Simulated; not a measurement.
# Cl: the effect of functional

Crystal: Cl.

```
Cl
1.0
     3.14500   -2.25000    0.00000
     3.14500    2.25000    0.00000
     0.00000    0.00000    8.21000
Cl
4
Direct
  0.37000 0.63000 0.40000
  0.13000 0.87000 0.90000
  0.63000 0.37000 0.60000
  0.87000 0.13000 0.10000
```

Alike in all runs:

- Program: an electronic-structure code
- Task: band structure
- Potentials or basis: all-electron LAPW, scalar-relativistic
- Basis error allowed: 0.002 eV/atom
- k mesh: 7 × 7 × 4
- Occupations: fermi-dirac, width 0.05 eV
- Spin: no spin polarisation

```csv
functional,cutoff,gap on the mesh (eV),pressure (GPa),largest force (eV/Å)
PBEsol,282 eV (chosen from the basis error),2.44,-0.9,0.17
LDA,283 eV (chosen from the basis error),2.34,-2.4,0.19
r2SCAN,282 eV (chosen from the basis error),2.88,-0.7,0.20
PBE,282 eV (chosen from the basis error),?,?,?
```

**Question.** What does the run with functional PBE give?

**Answer.** gap on the mesh 2.50 eV; pressure 0.7 GPa; largest force 0.10 eV/Å.

Wall times with 4 atoms in the input: LDA band structure, 23 s; PBEsol band structure, 24 s; PBE band structure, 26 s; r2SCAN band structure, 28 s. They ran on 2 threads of Arm Neoverse V2. The times give a sense of scale, and aren't a controlled comparison. The hosts were shared with other jobs. The program was a development build.
